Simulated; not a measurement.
**Two structures of ZrH2 under several functionals**

Plane-wave DFT with scalar-relativistic PAW potentials (420 eV, r2SCAN 500 eV). Each structure was relaxed within its symmetry at each level.
A. I4/mmm, 3 atoms in the computed cell, a = 3.535 Å, c = 4.417 Å; sites (symmetry × multiplicity) Zr 4/mmm × 2, H -4m2 × 4
B. Fm-3m, 3 atoms in the computed cell, a = 4.808 Å; sites (symmetry × multiplicity) Zr m-3m × 4, H -43m × 8
(cells at PBE)

Q: Does the choice of functional change which is lower?

A:
```csv
level,E(B) − E(A) (meV/atom),V(A) (Å³/atom),V(B) (Å³/atom)
PBE,9.1,9.20,9.26
r2SCAN,10.0,9.16,9.21
PBEsol,10.8,8.93,9.00
```

No: at every level A is lower; the difference varies by 1.6 meV/atom between levels.

Run times: 6 timed runs behind this took 1.4 to 68 s of wall time each (median 24 s), on 1 to 2 threads of various AMD EPYC and Arm Neoverse processors (where recorded). Some shared hosts; development build.
